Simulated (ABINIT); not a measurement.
# TaRu (Pm-3m) in ABINIT: a series of runs

One crystal, TaRu, is run at these levels: PBEsol; tasks: single point.

Everything below comes from runs of ABINIT 10.8.3 (patched build). Logs are shortened: lines on timing, memory, paths and dates and some standing lists are left out, and cuts for length are marked. The log counts tension as positive stress, the text compression.

## Step 1: The cell of the first run

It takes space group Pm-3m (No. 221, cubic). Conventional cell: a = 3.187 Å, b = 3.187 Å, c = 3.187 Å, α = 90.00°, β = 90.00°, γ = 90.00°. Around Ta (site symmetry m-3m) lie 8 Ru at 2.76 Å. Around Ru (site symmetry m-3m) lie 8 Ta at 2.76 Å.

## Step 2: Single point, PBEsol, 16.19 Å³/atom (biaxial strain of 0 %)

run.abi reads:

```
# Pseudopotentials
pp_dirpath "./"
pseudos "Ta.GGA_PBE-JTH.xml, Ru.GGA_PBE-JTH.xml"

# Structure
acell 3*1.0 Angstrom
rprim
     3.1870000000     0.0000000000     0.0000000000
     0.0000000000     3.1870000000     0.0000000000
     0.0000000000     0.0000000000     3.1870000000
ntypat 2
znucl 73 44
natom 2
typat 1 2
xred
     0.5000000000     0.5000000000     0.5000000000
     0.0000000000     0.0000000000     0.0000000000

# Plane-wave basis
ecut 19.0
pawecutdg 38.0
pawxcdev 0

# k points
kptopt 1
ngkpt 8 8 8
nshiftk 1
shiftk 0.0 0.0 0.0

# Exchange and correlation
ixc -116133

# Bands and occupations
nband 19
occopt 3
tsmear 0.05 eV

# SCF cycle
nstep 100
tolvrs 1.0e-9

# Output
iomode 3
prtwf 0
prtden 0
prteig 0
prtebands 0
enunit 1
```

Potentials or basis: JTH PAW PBE v2.0.

Started as:

```bash
> abinit run.abi > log 2>&1
```

run.abo:

```text
.Version 10.8.3 of ABINIT
 Symmetries : space group Pm -3 m (#221); Bravais cP (primitive cubic)
================================================================================
 Values of the parameters that define the memory need of the present run
     intxc =       0    ionmov =       0      iscf =      17    lmnmax =      18
     lnmax =       6     mgfft =      24  mpssoang =       3    mqgrid =    3001
     natom =       2  nloc_mem =       2    nspden =       1   nspinor =       1
    nsppol =       1      nsym =      48    n1xccc =       1    ntypat =       2
    occopt =       3   xclevel =       2
       mpw =         882          nfft =       13824          nkpt =          35
 PAW method is used; the additional fine FFT grid is defined by:
   mgfftf=        36    nfftf =     46656
================================================================================
================================================================================

--------------------------------------------------------------------------------
------------- Echo of variables that govern the present computation ------------
--------------------------------------------------------------------------------
 -outvars: echo values of preprocessed input variables --------
            acell      1.8897261259E+00  1.8897261259E+00  1.8897261259E+00 Bohr
              amu      1.80947900E+02  1.01070000E+02
             ecut      1.90000000E+01 Hartree
           enunit           1
              ixc     -116133
         kptrlatt        8    0    0      0    8    0      0    0    8
          kptrlen      4.81804573E+01
            natom           2
            nband          19
            ngfft          24      24      24
          ngfftdg          36      36      36
             nkpt          35
            nstep         100
             nsym          48
           ntypat           2
           occopt           3
        pawecutdg      3.80000000E+01 Hartree
         pawxcdev           0
           prtden           0
        prtebands           0
           prteig           0
            prtwf           0
            rprim      3.1870000000E+00  0.0000000000E+00  0.0000000000E+00
                       0.0000000000E+00  3.1870000000E+00  0.0000000000E+00
                       0.0000000000E+00  0.0000000000E+00  3.1870000000E+00
          spgroup         221
           tolvrs      1.00000000E-09
           tsmear      1.83746611E-03 Hartree
            typat      1  2
           useylm           1
           xangst      1.5935000000E+00  1.5935000000E+00  1.5935000000E+00
                       0.0000000000E+00  0.0000000000E+00  0.0000000000E+00
            xcart      3.0112785816E+00  3.0112785816E+00  3.0112785816E+00
                       0.0000000000E+00  0.0000000000E+00  0.0000000000E+00
             xred      5.0000000000E-01  5.0000000000E-01  5.0000000000E-01
                       0.0000000000E+00  0.0000000000E+00  0.0000000000E+00
            znucl       73.00000   44.00000

================================================================================

[... 128 lines left out ...]
    2       0.000000000000      0.000000000000      0.000000000000

 cartesian coordinates (angstrom) at end:
    1      1.59350000000000     1.59350000000000     1.59350000000000
    2      0.00000000000000     0.00000000000000     0.00000000000000

 cartesian forces (hartree/bohr) at end:
    1     -0.00000000000000    -0.00000000000000    -0.00000000000000
    2     -0.00000000000000    -0.00000000000000    -0.00000000000000
 frms,max,avg= 0.0000000E+00 0.0000000E+00   0.000E+00  0.000E+00  0.000E+00 h/b

 cartesian forces (eV/Angstrom) at end:
    1     -0.00000000000000    -0.00000000000000    -0.00000000000000
    2     -0.00000000000000    -0.00000000000000    -0.00000000000000
 frms,max,avg= 0.0000000E+00 0.0000000E+00   0.000E+00  0.000E+00  0.000E+00 e/A
 length scales=  1.889726125908  1.889726125908  1.889726125908 bohr
              =  1.000000000000  1.000000000000  1.000000000000 angstroms
 Fermi (or HOMO) energy (eV) =   7.34173   Average Vxc (eV)= -12.85099
 Eigenvalues (   eV  ) for nkpt=  35  k points:
 kpt#   1, nband= 19, wtk=  0.00195, kpt=  0.0000  0.0000  0.0000 (reduced coord)
 -65.74342  -61.37396  -35.74506  -35.74506  -35.74506  -27.67684  -27.67684  -27.67684
  -1.47611    1.52334    1.52334    5.01280    5.01280    5.01280    8.32094    8.32094
  11.32375   11.32375   11.32375
 prteigrs : prtvol=0 or 1, do not print more k-points.

--- !EnergyTerms
iteration_state     : {dtset: 1, }
comment             : Components of total free energy in Hartree
kinetic             :  1.74250062210596E+01
hartree             :  2.37558545230761E+01
xc                  : -1.19532771515389E+01
Ewald energy        : -1.27807569988721E+02
psp_core            :  1.44794910982897E+01
local_psp           : -6.08779579337435E+01
PAW spherical_terms : -9.75292803979076E+00
internal            : -1.54731381271369E+02
'-kT*entropy'       : -9.95958448769220E-04
total_energy        : -1.54732377229818E+02
total_energy_eV     : -4.21048248155940E+03
...

--- !EnergyTermsDC
iteration_state     : {dtset: 1, }
comment             : '"Double-counting" decomposition of free energy'
band_energy         : -2.15289600651908E+01
Ewald energy        : -1.27807569988721E+02
psp_core            :  1.44794910982897E+01
xc_dc               : -2.66265985859077E+01
PAW spherical_terms :  6.75226212624218E+00
internal            : -1.54731375415288E+02
'-kT*entropy'       : -9.95958448769220E-04
total_energy_dc     : -1.54732371373736E+02
total_energy_dc_eV  : -4.21048232220732E+03
...

--- !EnergyTermsWithPAWCore
iteration_state     : {dtset: 1, }
comment             : 'Components of total free energy, including PAW core contributions'
Total energy        : -2.01291629352041E+04
Total energy DC     : -2.01291629293480E+04
Total energy (eV)   : -5.47742427438123E+05
Total energy DC (eV): -5.47742427278771E+05
...

 Cartesian components of stress tensor (hartree/bohr^3)
  sigma(1 1)=  3.56952622E-04  sigma(3 2)=  0.00000000E+00
  sigma(2 2)=  3.56952622E-04  sigma(3 1)=  0.00000000E+00
  sigma(3 3)=  3.56952622E-04  sigma(2 1)=  0.00000000E+00

-Cartesian components of stress tensor (GPa)         [Pressure= -1.0502E+01 GPa]
- sigma(1 1)=  1.05019087E+01  sigma(3 2)=  0.00000000E+00
- sigma(2 2)=  1.05019087E+01  sigma(3 1)=  0.00000000E+00
- sigma(3 3)=  1.05019087E+01  sigma(2 1)=  0.00000000E+00

== END DATASET(S) ==============================================================
================================================================================

 -outvars: echo values of variables after computation  --------
            acell      1.8897261259E+00  1.8897261259E+00  1.8897261259E+00 Bohr
           etotal     -1.5473237137E+02
            fcart     -0.0000000000E+00 -0.0000000000E+00 -0.0000000000E+00
                      -0.0000000000E+00 -0.0000000000E+00 -0.0000000000E+00
            rprim      3.1870000000E+00  0.0000000000E+00  0.0000000000E+00
                       0.0000000000E+00  3.1870000000E+00  0.0000000000E+00
                       0.0000000000E+00  0.0000000000E+00  3.1870000000E+00
           strten      3.5695262159E-04  3.5695262159E-04  3.5695262159E-04
                       0.0000000000E+00  0.0000000000E+00  0.0000000000E+00
           xangst      1.5935000000E+00  1.5935000000E+00  1.5935000000E+00
                       0.0000000000E+00  0.0000000000E+00  0.0000000000E+00
             xred      5.0000000000E-01  5.0000000000E-01  5.0000000000E-01
                       0.0000000000E+00  0.0000000000E+00  0.0000000000E+00
 Calculation completed.
```

Run time: 19 s. Hardware: 1 thread of Intel Xeon 6975P-C (Granite Rapids), shared host; peak memory 0.11 GiB.

What came out:

```
Free energy                                           : -4210.4823 eV
Pressure                                              : -10.5 GPa
Band gap on the k mesh                                : none (metal or under the smearing width)
Valence electrons inside the program's atomic spheres : Ta 10.54; Ru 13.76
```

Caveat: the PAW data sets were made with another functional, which shifts forces and pressure a little.

## Step 3: Single point, PBEsol, 15.54 Å³/atom (biaxial strain of -2 %)

Changes to run.abi since step 2:

```diff
@@ -7,4 +7,4 @@
 rprim
-     3.1870000000     0.0000000000     0.0000000000
-     0.0000000000     3.1870000000     0.0000000000
+     3.1232600000     0.0000000000     0.0000000000
+     0.0000000000     3.1232600000     0.0000000000
      0.0000000000     0.0000000000     3.1870000000
@@ -17,2 +17,5 @@
      0.0000000000     0.0000000000     0.0000000000
+chkprim 0
+chksymtnons 0
+tolsym 1.0e-6
```

Potentials or basis: JTH PAW PBE v2.0.

Started as:

```bash
> abinit run.abi > log 2>&1
```

Run time: 30 s. Hardware: 1 thread of Intel Xeon 6975P-C (Granite Rapids), shared host; peak memory 0.13 GiB.

Results (log left out):

```yaml
Free_energy: -4210.5344 eV
Pressure: -0.6 GPa
Band_gap_on_the_k_mesh: none (metal or under the smearing width)
Valence_electrons_inside_the_program's_atomic_spheres: Ta 10.60; Ru 13.77
```

Caveat: the PAW data sets were made with another functional, which shifts forces and pressure a little.
